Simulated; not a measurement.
Input, command and steps of a relaxation.

```yaml
crystal:
  lattice:
    - [3.1292918416, 3.1292918416, 0.0]
    - [-3.1292918416, 3.1292918416, 0.0]
    - [0.0, 0.0, 6.7304350185]
  atoms:
    - { symbol: Sn, position: [0.0, 0.5, 0.75] }
    - { symbol: Sn, position: [0.5, 0.0, 0.75] }
    - { symbol: Sn, position: [0.5, 0.0, 0.25] }
    - { symbol: Sn, position: [0.0, 0.5, 0.25] }
    - { symbol: Pt, position: [0.0, 0.0, 0.0] }
    - { symbol: Pt, position: [0.5, 0.5, 0.5] }
basis:
  ecutwfc: 420
kpoints:
  mp_grid: { grid: [8, 8, 6] }
hamiltonian:
  xc: pbe
scf:
  occupations: { method: gaussian, width: 0.1 }
output:
  forces: true
  stress: true
  eigenvalues: true
relax:
  adjacent_minimum: "off"
  f_tol: 0.008
  max_steps: 40
  cell: { stress_tol: 0.015, fix: [a, b, gamma] }
```

```bash
dft run input.yaml --threads 1 --pin off --max-ram 1331MiB --backend cpu --events-out ev --progress --plain --runs-dir out
```

Method: DFT PBE, scalar-relativistic, plane waves, PAW.

Of 5 frames 5 are shown, positions in Å and forces in eV/Å; the SCF threshold varies from step to step. Steps run on the plane waves of an earlier cell, with a Pulay correction in the pressure. The basis is chosen afresh for the last frame, the zero of the energies, and at times for earlier ones too; energy and pressure step there, also at an unchanged geometry. The mark taken_back stands on steps that the optimiser undid.

```xyz
6
Lattice="3.1293 3.1293 0.0000 -3.1293 3.1293 0.0000 0.0000 0.0000 6.7304" Properties=species:S:1:pos:R:3:forces:R:3 pbc="T T T" step=1 free_energy_over_end_meV_per_atom=4.97 pressure_GPa=7.12
Sn   -1.5646    1.5646    5.0478    0.0000    0.0000    0.0000
Sn    1.5646    1.5646    5.0478    0.0000    0.0000    0.0000
Sn    1.5646    1.5646    1.6826    0.0000    0.0000    0.0000
Sn   -1.5646    1.5646    1.6826    0.0000    0.0000    0.0000
Pt    0.0000    0.0000    0.0000    0.0000    0.0000    0.0000
Pt    0.0000    3.1293    3.3652    0.0000    0.0000    0.0000
6
Lattice="3.1293 3.1293 0.0000 -3.1293 3.1293 0.0000 0.0000 0.0000 7.0540" Properties=species:S:1:pos:R:3:forces:R:3 pbc="T T T" step=2 free_energy_over_end_meV_per_atom=6.91 pressure_GPa=2.03 taken_back
Sn   -1.5646    1.5646    5.2905    0.0000    0.0000    0.0000
Sn    1.5646    1.5646    5.2905    0.0000    0.0000    0.0000
Sn    1.5646    1.5646    1.7635    0.0000    0.0000    0.0000
Sn   -1.5646    1.5646    1.7635    0.0000    0.0000    0.0000
Pt    0.0000    0.0000    0.0000    0.0000    0.0000    0.0000
Pt    0.0000    3.1293    3.5270    0.0000    0.0000    0.0000
6
Lattice="3.1293 3.1293 0.0000 -3.1293 3.1293 0.0000 0.0000 0.0000 6.8882" Properties=species:S:1:pos:R:3:forces:R:3 pbc="T T T" step=3 free_energy_over_end_meV_per_atom=0.27 pressure_GPa=4.40
Sn   -1.5646    1.5646    5.1661    0.0000    0.0000    0.0000
Sn    1.5646    1.5646    5.1661    0.0000    0.0000    0.0000
Sn    1.5646    1.5646    1.7220    0.0000    0.0000    0.0000
Sn   -1.5646    1.5646    1.7220    0.0000    0.0000    0.0000
Pt    0.0000    0.0000    0.0000    0.0000    0.0000    0.0000
Pt    0.0000    3.1293    3.4441    0.0000    0.0000    0.0000
6
Lattice="3.1293 3.1293 0.0000 -3.1293 3.1293 0.0000 0.0000 0.0000 6.8761" Properties=species:S:1:pos:R:3:forces:R:3 pbc="T T T" step=4 free_energy_over_end_meV_per_atom=0.22 pressure_GPa=4.59
Sn   -1.5646    1.5646    5.1571    0.0000    0.0000    0.0000
Sn    1.5646    1.5646    5.1571    0.0000    0.0000    0.0000
Sn    1.5646    1.5646    1.7190    0.0000    0.0000    0.0000
Sn   -1.5646    1.5646    1.7190    0.0000    0.0000    0.0000
Pt    0.0000    0.0000    0.0000    0.0000    0.0000    0.0000
Pt    0.0000    3.1293    3.4380    0.0000    0.0000    0.0000
6
Lattice="3.1293 3.1293 0.0000 -3.1293 3.1293 0.0000 0.0000 0.0000 6.8761" Properties=species:S:1:pos:R:3:forces:R:3 pbc="T T T" step=5 free_energy_over_end_meV_per_atom=0.00 pressure_GPa=4.59
Sn   -1.5646    1.5646    5.1571    0.0000    0.0000    0.0000
Sn    1.5646    1.5646    5.1571    0.0000    0.0000    0.0000
Sn    1.5646    1.5646    1.7190    0.0000    0.0000    0.0000
Sn   -1.5646    1.5646    1.7190    0.0000    0.0000    0.0000
Pt    0.0000    0.0000    0.0000    0.0000    0.0000    0.0000
Pt    0.0000    3.1293    3.4380    0.0000    0.0000    0.0000
```

Spin–orbit coupling is left out, which can shift energies with elements as heavy as these.

Run time: the PBE cell relaxation behind this (6 atoms in its input) took 44 s on one thread (processor not recorded). The program was a development build.
